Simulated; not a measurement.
# Ir: under pressure

Aim: relax Ir at pressures from -1 to 90 GPa within the symmetry of the start, and follow volume, cell shape and gap.

Method: DFT r2SCAN, scalar-relativistic, plane waves, PAW.

1 further run of the same task is left out (set aside as unsound or not needed).

**1. The structure to begin with**

It takes space group Fm-3m (No. 225, cubic). The conventional cell has a = 3.844 Å, b = 3.844 Å, c = 3.844 Å, α = 90.00°, β = 90.00°, γ = 90.00°. Ir (site symmetry m-3m) is surrounded by 12 Ir at 2.72 Å.

As a file:

```xyz
1
Lattice="0.0000 1.9221 1.9221 1.9221 0.0000 1.9221 1.9221 1.9221 0.0000" Properties=species:S:1:pos:R:3 pbc="T T T"
Ir    0.0000    0.0000    0.0000
```

It goes back to an entry of the Materials Project.

It is the result of an earlier relaxation at this level (volume 14.20 Å³/atom; gap on the mesh: none (metal)).

**2. -1 GPa**

File input.yaml:

```yaml
crystal:
  lattice:
    - [0.0, 1.9283635398, 1.9283635398]
    - [1.9283635398, 0.0, 1.9283635398]
    - [1.9283635398, 1.9283635398, 0.0]
  atoms:
    - { symbol: Ir, position: [0.0, 0.0, 0.0] }
basis:
  ecutwfc: 500
kpoints:
  mp_grid: { grid: [18, 18, 18] }
hamiltonian:
  xc: r2scan
scf:
  occupations: { method: gaussian, width: 0.1 }
output:
  forces: true
  stress: true
  eigenvalues: true
relax:
  adjacent_minimum: "off"
  f_tol: 0.008
  max_steps: 50
  cell: { stress_tol: 0.08, p_target: -1.0 }
```

Launch:

```sh
$ dft run input.yaml --threads 1 --pin off --max-ram 2560MiB --backend cpu --events-out ev --progress --plain --runs-dir out
```

The session goes on with these runs: relaxing at 1 GPa; 4 GPa; relaxing at 12 GPa; 25 GPa; relaxing at 50 GPa; 90 GPa.

**Question.** What will these runs give? Wanted: bulk modulus B0; B0'.

The runs gave:

| quantity | value |
| --- | --- |
| volume at 90 GPa | 12.10 Å³/atom, V/V0 = 0.852 |
| bulk modulus B0 (third-order Birch-Murnaghan) | 379 GPa |
| B0' | 4.9 |

In words: At 90 GPa the crystal has lost 14.8 % of its volume. The points follow one equation of state, B0 = 379 GPa. The symmetry of the start is kept, so a transition to another structure would not show. Spin-orbit coupling is left out for Ir.

**Sources of the measured values.**

Iridium (fcc metal, Fm-3m): electronic spectra and dielectric response

Iridium is a face-centred cubic metal held together largely by a broad, partly filled 5d band that crosses the Fermi level, so its low-energy optical response joins free-carrier and interband parts. Reflectivity of a sputtered polycrystalline film on oxidised silicon at room temperature, analysed by Kramers–Kronig transformation and Drude–Lorentz fitting, gives a bound-charge dielectric constant at zero frequency of 48 ± 10 [3]. This excludes the Drude term and corresponds to the interband part of a calculated response. Because the crystal is cubic, the film gives the same optical information as a single crystal [3]. The interband absorption peaks include those at 1.0, 1.9, 3.1 and 4.2 eV; they are assigned to transitions from occupied to empty 5d bands with the help of a calculated density of states [3].

Valence-band photoemission on iridium powder places the d-band centre at −3.99 eV relative to the Fermi level [4]. The spectrum samples occupied states only, so a centre taken over the whole d band would lie higher.

The empty 5d states appear at the L₃ edge. The fitted white-line maximum of a powder at room temperature is at 11218.1 ± 0.1 eV [1], while the first derivative for a metal foil gives a threshold of 11215.8 eV [2]. The two mark different points of the edge and need not coincide.

For the metallic component of the 4f₇/₂ and 4f₅/₂ core levels, photoemission gives about 61.0 and 64.0 eV in an anodised Ir(Ni) film on glassy carbon [5], and 60.8 and 63.8 eV in a partly oxidised film grown by atomic layer deposition on NiO/Ni/ZrO₂/n-Si [6]. The spin-orbit splitting is 3.0 eV in both.

Sources

[1] "Spin-Orbit Coupling in Iridium-Based 5d Compounds Probed by X-ray Absorption Spectroscopy" (2012, arXiv:1205.6540)
[2] "Iridium Single Atoms to Nanoparticles: Nurturing the Local Synergy with Cobalt‐Oxide Supported Palladium Nanoparticles for Oxygen Reduction Reaction" (2024, doi:10.1002/advs.202404076)
[3] "Dielectric constants of Ir, Ru, Pt, and IrO2: Contributions from bound charges" (2006, arXiv:cond-mat/0607027)
[4] "Sub-10-nm-sized Au@AuxIr1−x metal-core/alloy-shell nanoparticles as highly durable catalysts for acidic water splitting" (2024, doi:10.1093/nsr/nwae056)
[5] "Oxygen Evolution Reaction at IrO2/Ir(Ni) Film Electrodes Prepared by Galvanic Replacement and Anodization: Effect of Precursor Ni Film Thickness" (2019, doi:10.3390/molecules24112095)
[6] "Atomically dispersed iridium catalysts on silicon photoanode for efficient photoelectrochemical water splitting" (2023, doi:10.1038/s41467-023-36335-0)

Run times: 8 timed runs behind this took 18 to 39 s of wall time each (median 29 s), on one thread of Intel Xeon Platinum 8259CL (Skylake/Cascade Lake). Of these: r2SCAN cell relaxation, 39 s. The hosts were shared with other jobs. The program was a development build.
